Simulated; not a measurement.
# SnAs: properties at the relaxed cell, part 2 of 2

This session takes SnAs and sets out to compute bands, density of states and charges, compare with the cell as listed and fit an equation of state.

DFT PBE, scalar-relativistic, plane waves, PAW. The steps go on from the part before.

**8. Point at V/V0 = 0.91**

The COD entry's cell or inner coordinates are ideal or old and differ from later refinements, so a difference from it is no clean test against experiment.

File input.yaml:

```yaml
crystal:
  lattice:
    - [0.0, 2.8114513159, 2.8114513159]
    - [2.8114513159, 0.0, 2.8114513159]
    - [2.8114513159, 2.8114513159, 0.0]
  atoms:
    - { symbol: Sn, position: [0.0, 0.0, 0.0] }
    - { symbol: As, position: [0.5, 0.5, 0.5] }
basis:
  ecutwfc: 420
kpoints:
  mp_grid: { grid: [12, 12, 12] }
hamiltonian:
  xc: pbe
scf:
  occupations: { method: gaussian, width: 0.1 }
output:
  forces: true
  stress: true
  eigenvalues: true
  write_density: true
  write_potential: true
  elf: true
  volumetric_format: npy
```

Command:

```console
dft run input.yaml --threads 1 --pin off --max-ram 2560MiB --backend cpu --events-out ev --progress --plain --runs-dir out
```

Output, cut to the lines that bear on the results:

```text
[...]
SCF converged after 6 iterations
Free energy (F): -10880.381450 eV
[...]
E sigma→0 (E₀):  -10880.380505 eV
Entropy (-TS):   -0.001890 eV (-0.945 meV/atom)
Fermi energy:    12.054577 eV
[...]
--- Forces (eV/Å), atoms counted from 1 ---
  atom   1  Sn     0.00000000     0.00000000     0.00000000
  atom   2  As     0.00000000     0.00000000     0.00000000
[...]
--- Stress (GPa, compression-positive) ---
        7.554917      -0.000000      -0.000000
       -0.000000       7.554917      -0.000000
        0.000000       0.000000       7.554917
  P = ⅓ Tr σ = 7.5549 GPa (75.549 kbar)
--- Band table (eV; the first three rows and the last of 72) ---
  k-point 0: bands = ["-23.5925", "-23.5925", "-23.5847", "-23.5847", "-23.5847", "-9.6506", "-9.6506", "-9.6402", "-9.6402", "-9.6402", "-1.6449", "9.7040", "10.7946", "10.7946", "10.7946", "17.7058", "17.7058", "17.7058", "17.9942"]
[...]
```

Run time: 3.4 s. Hardware: 1 thread of Intel Xeon Platinum 8488C (Sapphire Rapids), shared host; peak memory 0.42 GiB.

Axes a, b and c in the maps are those of this run's conventional cell (a, b, c = 5.623, 5.623, 5.623 Å).

Density in a lattice plane of the grid's cell (edges 5.62 and 5.62 Å, at 0.000 of the third edge), which holds Sn and As.

Ten even steps from ' ' (0.09 e/Å³) to '@' (33.84 e/Å³):
```
--::..              ..--++--..              ..::
..                      ..                      
                                                
                                                
                                                
                                                
                                                
..                      ..                      
++--..              ..::--::..              ..--
@@**::              ..--==--..              ::**
++--..              ..::--::..              ..--
..                      ..                      
                                                
                                                
                                                
                                                
                                                
..                      ..                      
--::..              ..--++--..              ..::
==--..              ::**@@**::              ..--
```
Columns run along the first of these edges and rows up along the second, over one cell in 24 and 20 even steps from the bottom left corner. Atoms in the plane (fractional): Sn at (0.00, 0.00), Sn at (0.50, 0.50), As at (0.00, 0.50), As at (0.50, 0.00).

ELF in the same plane.

Ten even steps from ' ' (0.00) to '@' (0.67):
```
    ..--==++##@@@@@@**------**@@@@@@##++==--..  
..::--====++**%%@@@@%%######@@@@@@%%**++====--::
==============**%%@@@@@@@@@@@@@@%%**============
++++++==--::::--++##@@@@@@@@@@##++--::::--==++++
%%##**++--::..::--++**##%%##**++--::..::--++**##
@@@@@@##++--::::--==++++++++++==--::::--++##@@@@
@@@@@@@@%%**==========================**%%@@@@@@
####%%@@@@%%**++====--::..::--====++**%%@@@@@@##
----**@@@@@@##++==--..      ..--==++##@@@@@@**--
++--++%%@@@@%%++==--          --==++%%@@@@%%++--
----**@@@@@@##++==--..      ..--==++##@@@@@@**--
####@@@@@@%%**++====--::..::--====++**%%@@@@%%##
@@@@@@@@%%**==========================**%%@@@@@@
@@@@@@##++--::::--==++++++++++==--::::--++##@@@@
%%##**++--::..::--++**##%%##**++--::..::--++**##
++++++==--::::--++##@@@@@@@@@@##++--::::--==++++
==============**%%@@@@@@@@@@@@@@%%**============
..::--====++**%%@@@@@@######%%@@@@%%**++====--::
    ..--==++##@@@@@@**------**@@@@@@##++==--..  
      --==++%%@@@@%%++--++--++%%@@@@%%++==--    
```
Columns run along the first of these edges and rows up along the second, over one cell in 24 and 20 even steps from the bottom left corner. Atoms in the plane (fractional): Sn at (0.00, 0.00), Sn at (0.50, 0.50), As at (0.00, 0.50), As at (0.50, 0.00).

Both are smooth fields of the valence electrons: close to the nuclei they are not physical.

Outside the cores ELF peaks at 0.67 in the shell around As, 1.0 Å from As.

**9. Volume × 1.10**

File input.yaml:

```yaml
crystal:
  lattice:
    - [0.0, 2.9948908464, 2.9948908464]
    - [2.9948908464, 0.0, 2.9948908464]
    - [2.9948908464, 2.9948908464, 0.0]
  atoms:
    - { symbol: Sn, position: [0.0, 0.0, 0.0] }
    - { symbol: As, position: [0.5, 0.5, 0.5] }
basis:
  ecutwfc: 420
kpoints:
  mp_grid: { grid: [12, 12, 12] }
hamiltonian:
  xc: pbe
scf:
  occupations: { method: gaussian, width: 0.1 }
output:
  forces: true
  stress: true
  eigenvalues: true
```

Command:

```console
dft run input.yaml --threads 1 --pin off --max-ram 2560MiB --backend cpu --events-out ev --progress --plain --runs-dir out
```

Output, cut to the lines that bear on the results:

```text
Warning: RAYON_NUM_THREADS=1 ignored (pool sized by the plan → 1); use --threads N
[...]
Pseudopotentials: kind: paw
Pseudopotential: Sn, paw, valence charge 14, recommended cutoff 420 eV (normal), Sn.paw
Pseudopotential: As, paw, valence charge 15, recommended cutoff 420 eV (normal), As.paw
Functional definition: PBE
[...]
Crystal: 2 atoms, lattice volume = 53.725 Å³
Basis set: ecut = 420 eV, 1067 PW (Γ), exchange–correlation on 60×60×60 points (8 copies of the dense FFT grid, shifted against one another)
Bands: 19, of which v1, the nominal top of the filled ones, is band 15 counted from 1 (14 counted from 0)
Symmetry: 48 space group operations
Space group: Fm-3m (ITA 225), of the structure as read, at distance tolerance 3.8e-5 Å
k-points: 72 of 1728
[...]
SCF iter   1: F=—  HF=-10880.398725 eV  |F-HF|=—  |Δ(HF+E_count)|=         —  Δρ=1.25e-3  dr2=1.36e-3  ethr=1.77e-3  ⟨swp⟩=5.7  Hψ=6627  notcnv=0
[...]
SCF iter   7: F=-10880.397492 eV  HF=-10880.397492 eV  |F-HF|=2.12e-9  |Δ(HF+E_count)|=   2.23e-7  Δρ=4.99e-6  dr2=1.70e-8  ethr=3.45e-10  ⟨swp⟩=3.8  Hψ=5800  notcnv=0
[...]
SCF converged after 7 iterations
Free energy (F): -10880.397492 eV
[...]
E sigma→0 (E₀):  -10880.396355 eV
Entropy (-TS):   -0.002273 eV (-1.136 meV/atom)
Fermi energy:    8.975336 eV
[...]
--- Forces (eV/Å), atoms counted from 1 ---
  atom   1  Sn    -0.00000000     0.00000000     0.00000000
  atom   2  As     0.00000000    -0.00000000    -0.00000000
[...]
--- Stress (GPa, compression-positive) ---
       -4.787252      -0.000000       0.000000
        0.000000      -4.787252       0.000000
       -0.000000      -0.000000      -4.787252
  P = ⅓ Tr σ = -4.7873 GPa (-47.873 kbar)
--- Band table (eV; the first three rows and the last of 72) ---
  k-point 0: bands = ["-26.3492", "-26.3492", "-26.3459", "-26.3459", "-26.3459", "-12.4537", "-12.4537", "-12.4512", "-12.4512", "-12.4512", "-3.1387", "5.5324", "8.1356", "8.1356", "8.1356", "13.9530", "13.9530", "13.9530", "15.1211"]
[...]
```

Run time: 2.8 s. Hardware: 1 thread of Intel Xeon Platinum 8488C (Sapphire Rapids), shared host; peak memory 0.42 GiB.

**10. Point at V/V0 = 0.88**

Changes to input.yaml since step 9:

```diff
@@ -2,5 +2,5 @@
   lattice:
-    - [0.0, 2.9948908464, 2.9948908464]
-    - [2.9948908464, 0.0, 2.9948908464]
-    - [2.9948908464, 2.9948908464, 0.0]
+    - [0.0, 2.7802103821, 2.7802103821]
+    - [2.7802103821, 0.0, 2.7802103821]
+    - [2.7802103821, 2.7802103821, 0.0]
   atoms:
@@ -20 +20,5 @@
   eigenvalues: true
+  write_density: true
+  write_potential: true
+  elf: true
+  volumetric_format: npy
```

Command:

```console
dft run input.yaml --threads 1 --pin off --max-ram 2560MiB --backend cpu --events-out ev --progress --plain --runs-dir out
```

Output, cut to the lines that bear on the results:

```text
Warning: RAYON_NUM_THREADS=1 ignored (pool sized by the plan → 1); use --threads N
[...]
Pseudopotentials: kind: paw
Pseudopotential: Sn, paw, valence charge 14, recommended cutoff 420 eV (normal), Sn.paw
Pseudopotential: As, paw, valence charge 15, recommended cutoff 420 eV (normal), As.paw
Functional definition: PBE
[...]
Crystal: 2 atoms, lattice volume = 42.980 Å³
Basis set: ecut = 420 eV, 869 PW (Γ), exchange–correlation on 54×54×54 points (8 copies of the dense FFT grid, shifted against one another)
Bands: 19, of which v1, the nominal top of the filled ones, is band 15 counted from 1 (14 counted from 0)
Symmetry: 48 space group operations
Space group: Fm-3m (ITA 225), of the structure as read, at distance tolerance 3.5e-5 Å
k-points: 72 of 1728
[...]
SCF iter   1: F=—  HF=-10880.297207 eV  |F-HF|=—  |Δ(HF+E_count)|=         —  Δρ=1.00e-3  dr2=3.21e-4  ethr=1.77e-3  ⟨swp⟩=5.3  Hψ=6485  notcnv=0
[...]
SCF iter   6: F=-10880.296768 eV  HF=-10880.296768 eV  |F-HF|=7.62e-8  |Δ(HF+E_count)|=   8.60e-8  Δρ=1.57e-5  dr2=6.77e-8  ethr=3.45e-10  ⟨swp⟩=7.1  Hψ=8769  notcnv=0
[...]
SCF converged after 6 iterations
Free energy (F): -10880.296768 eV
[...]
E sigma→0 (E₀):  -10880.295844 eV
Entropy (-TS):   -0.001847 eV (-0.924 meV/atom)
Fermi energy:    12.655895 eV
[...]
--- Forces (eV/Å), atoms counted from 1 ---
  atom   1  Sn    -0.00000000     0.00000000    -0.00000000
  atom   2  As     0.00000000     0.00000000    -0.00000000
[...]
--- Stress (GPa, compression-positive) ---
       11.066093       0.000000      -0.000000
        0.000000      11.066093      -0.000000
        0.000000       0.000000      11.066093
  P = ⅓ Tr σ = 11.0661 GPa (110.661 kbar)
--- Band table (eV; the first three rows and the last of 72) ---
  k-point 0: bands = ["-23.0571", "-23.0571", "-23.0482", "-23.0482", "-23.0482", "-9.1118", "-9.1118", "-9.0997", "-9.0997", "-9.0997", "-1.3587", "10.5365", "11.3183", "11.3183", "11.3183", "18.4337", "18.4337", "18.4337", "18.5583"]
[...]
```

It took 4.3 s on 1 thread of Intel Xeon Platinum 8488C (Sapphire Rapids), shared host; peak memory 0.42 GiB.

The maps below are laid out on this run's own conventional cell (a, b, c = 5.560, 5.560, 5.560 Å).

Density in a lattice plane of the grid's cell (edges 5.56 and 5.56 Å, at 0.000 of the third edge), which holds Sn and As.

Ten even steps from ' ' (0.09 e/Å³) to '@' (33.84 e/Å³):
```
--::..              ..==++==..              ..::
..                    ......                    
                                                
                                                
                                                
                                                
                                                
....                    ..                    ..
++==..              ..::--::..              ..==
@@**::              ..--==--..              ::**
++==..              ..::--::..              ..==
....                    ..                    ..
                                                
                                                
                                                
                                                
                                                
..                    ......                    
--::..              ..==++==..              ..::
==--..              ::**@@**::              ..--
```
Columns run along the first of these edges and rows up along the second, over one cell in 24 and 20 even steps from the bottom left corner. Atoms in the plane (fractional): Sn at (0.00, 0.00), Sn at (0.50, 0.50), As at (0.00, 0.50), As at (0.50, 0.00).

ELF in the same plane.

Values, 12 rows by 12 columns:
```
0.06 0.19 0.31 0.47 0.64 0.55 0.35 0.55 0.64 0.47 0.31 0.19
0.30 0.31 0.28 0.25 0.50 0.64 0.67 0.64 0.50 0.25 0.28 0.31
0.54 0.47 0.25 0.12 0.25 0.47 0.54 0.47 0.25 0.12 0.25 0.47
0.67 0.64 0.50 0.25 0.28 0.31 0.30 0.31 0.28 0.25 0.50 0.64
0.35 0.55 0.64 0.47 0.31 0.19 0.06 0.19 0.31 0.47 0.64 0.55
0.36 0.35 0.67 0.54 0.30 0.06 0.00 0.06 0.30 0.54 0.67 0.35
0.35 0.55 0.64 0.47 0.31 0.19 0.06 0.19 0.31 0.47 0.64 0.55
0.67 0.64 0.50 0.25 0.28 0.31 0.30 0.31 0.28 0.25 0.50 0.64
0.54 0.47 0.25 0.12 0.25 0.47 0.54 0.47 0.25 0.12 0.25 0.47
0.30 0.31 0.28 0.25 0.50 0.64 0.67 0.64 0.50 0.25 0.28 0.31
0.06 0.19 0.31 0.47 0.64 0.55 0.35 0.55 0.64 0.47 0.31 0.19
0.00 0.06 0.30 0.54 0.67 0.35 0.36 0.35 0.67 0.54 0.30 0.06
```
Columns run along the first of these edges and rows up along the second, over one cell in 12 and 12 even steps from the bottom left corner. Atoms in the plane (fractional): Sn at (0.00, 0.00), Sn at (0.50, 0.50), As at (0.00, 0.50), As at (0.50, 0.00).

Both are smooth fields of the valence electrons: close to the nuclei they are not physical.

Outside the cores ELF peaks at 0.67 in the shell around As, 1.0 Å from As.

**11. Fit of the equation of state**

| volume (Å³/atom) | energy above the lowest point (meV/atom) | pressure (GPa) | gap on the mesh (eV) |
| --- | --- | --- | --- |
| 21.490 | 89.8 | 11.07 | 0.00 |
| 22.222 | 47.5 | 7.55 | 0.00 |
| 22.955 | 19.9 | 4.60 | 0.00 |
| 23.688 | 4.7 | 2.12 | 0.00 |
| 24.420 | 0.0 | 0.05 | 0.00 |
| 25.153 | 3.9 | -1.70 | 0.00 |
| 25.885 | 15.2 | -3.17 | 0.00 |
| 26.862 | 39.6 | -4.79 | 0.00 |

**12. What came out**

What follows sums up all 2 parts.

| quantity | value |
| --- | --- |
| gap | none (metal) |
| states at the Fermi level | 0.69 per eV per cell |
| Bader charges | Sn +0.67, As -0.67 e |
| listed cell | 21.0 meV/atom above the relaxed cell, 4.7 GPa, gap none (metal) |
| equilibrium volume of the fit | 24.43 Å³/atom |
| bulk modulus | 63 GPa |
| its pressure derivative | 4.8 |

In words: It comes out metallic. Of the projected weight within 0.25 eV of the Fermi level, the largest part is As 4p (45 %) and Sn 5p (32 %). Bader charges reach 0.7 e, so charge transfer in this metal is moderate. Held at the listed cell, the crystal is under 4.7 GPa and lies 21.0 meV/atom higher. The fit puts the minimum at 24.43 Å³/atom with B = 63 GPa and B' = 4.8.
